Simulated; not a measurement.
A relaxation computed with an electronic-structure code, from input to last step.

```yaml
crystal:
  lattice:
    - [3.0469736611, 0.0, 0.0]
    - [-1.5234868306, 2.6387565951, 0.0]
    - [0.0, 0.0, 3.1418669953]
  atoms:
    - { symbol: Cr, position: [0.0, 0.0, 0.0], spin: 1.1 }
    - { symbol: B, position: [0.3333333333, 0.6666666667, 0.5] }
    - { symbol: B, position: [0.6666666667, 0.3333333333, 0.5] }
basis:
  ecutwfc: 420
kpoints:
  mp_grid: { grid: [18, 18, 14] }
hamiltonian:
  xc: pbe
scf:
  occupations: { method: gaussian, width: 0.1 }
output:
  forces: true
  stress: true
  eigenvalues: true
  populations: true
magnetization:
  spin_polarized: true
relax:
  adjacent_minimum: "off"
  f_tol: 0.01
  max_steps: 30
  cell: { stress_tol: 0.1, fix: [volume] }
```

```bash
dft run input.yaml --threads 1 --pin off --max-ram 2560MiB --backend cpu --events-out ev --progress --plain --runs-dir out
```

Computed with DFT PBE, scalar-relativistic, plane waves, PAW.

The volume is held at 1.1 times that of the relaxed cell.

Of 4 frames 3 are shown, positions in Å and forces in eV/Å; the SCF threshold varies from step to step. Steps run on the plane waves of an earlier cell, with a Pulay correction in the pressure. The basis is chosen afresh for the last frame, the zero of the energies, and at times for earlier ones too; energy and pressure step there, also at an unchanged geometry.

```xyz
3
Lattice="3.0470 0.0000 0.0000 -1.5235 2.6388 0.0000 0.0000 0.0000 3.1419" Properties=species:S:1:pos:R:3:forces:R:3 pbc="T T T" step=1 free_energy_over_end_meV_per_atom=0.17 pressure_GPa=-18.21
Cr    0.0000    0.0000    0.0000    0.0000    0.0000    0.0000
B     0.0000    1.7592    1.5709    0.0000    0.0000    0.0000
B     1.5235    0.8796    1.5709    0.0000    0.0000    0.0000
3
Lattice="3.0422 0.0000 0.0000 -1.5211 2.6347 0.0000 0.0000 0.0000 3.1516" Properties=species:S:1:pos:R:3:forces:R:3 pbc="T T T" step=2 free_energy_over_end_meV_per_atom=0.00 pressure_GPa=-18.03
Cr    0.0000    0.0000    0.0000    0.0000    0.0000    0.0000
B     0.0000    1.7564    1.5758    0.0000    0.0000    0.0000
B     1.5211    0.8782    1.5758    0.0000    0.0000    0.0000
3
Lattice="3.0413 0.0000 0.0000 -1.5207 2.6339 0.0000 0.0000 0.0000 3.1535" Properties=species:S:1:pos:R:3:forces:R:3 pbc="T T T" step=4 free_energy_over_end_meV_per_atom=0.00 pressure_GPa=-18.00
Cr    0.0000    0.0000    0.0000    0.0000    0.0000    0.0000
B     0.0000    1.7559    1.5768    0.0000    0.0000    0.0000
B     1.5207    0.8780    1.5768    0.0000    0.0000    0.0000
```

Time: 32 s on 1 thread of Intel(R) Xeon(R) 6975P-C (Granite Rapids) (shared host), peak memory 0.56 GiB.

Only parallel moments were tried here.